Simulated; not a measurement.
LaTe:

```xyz
2
Lattice="0.0000 3.2180 3.2180 3.2180 0.0000 3.2180 3.2180 3.2180 0.0000" Properties=species:S:1:pos:R:3 pbc="T T T"
La   -0.0808   -0.1309   -0.1722
Te    3.0861    3.2305    3.2115
```

The cell isn't the ideal one: atoms moved at random, drawn with an rms of 0.15 Å.

* Program: an electronic-structure code
* Task: relaxation of the atoms
* Functional: LDA
* Potentials or basis: all-electron LAPW, scalar-relativistic
* Basis error allowed: 0.001 eV/atom
* k mesh: 5 × 5 × 5
* Occupations: fermi-dirac, width 0.025 eV
* Spin: no spin polarisation
* Hubbard terms: La f U = 7 eV

At the start: volume 33.32 Å³/atom.

Problem. Where does the relaxation end?

Solution. Over 5 steps the energy falls by 67.7 meV/atom; space group Fm-3m (No. 225, to 0.05 Å).

The path:
```
step  energy change (eV)  largest force (eV/Å)
   1              0.0000                1.1816
   2             -0.0616                0.8783
   3             -0.1354                0.0082
   4             -0.1354                0.0081
   5             -0.1354                0.0003
```

Final structure:
```
La Te
1.0
     0.00000    3.21800    3.21800
     3.21800    0.00000    3.21800
     3.21800    3.21800    0.00000
La Te
1 1
Cartesian
  -0.1064 -0.0592 -0.0894
  3.1116 3.1588 3.1287
```

Caveat: U is the effective U less J, on atomic orbitals that reach past the spheres; the k mesh is thin for a metal, which can move the energy by tens of meV per atom; U without spin polarisation on a metal has little footing; the U is typed as a test and isn't derived for this compound.

Timing: a run of the LDA+U relaxation behind this (2 atoms in its input) took 43 s on 2 threads of Intel Xeon 6975P-C (Granite Rapids), with a peak memory of 0.49 GiB. Launch command: `dft run input.yaml --threads 2 --pin off --max-ram 5120MiB --backend cpu --events-out ev --progress --plain --runs-dir out`. The host was shared, so the time is rough. The program was a development build.
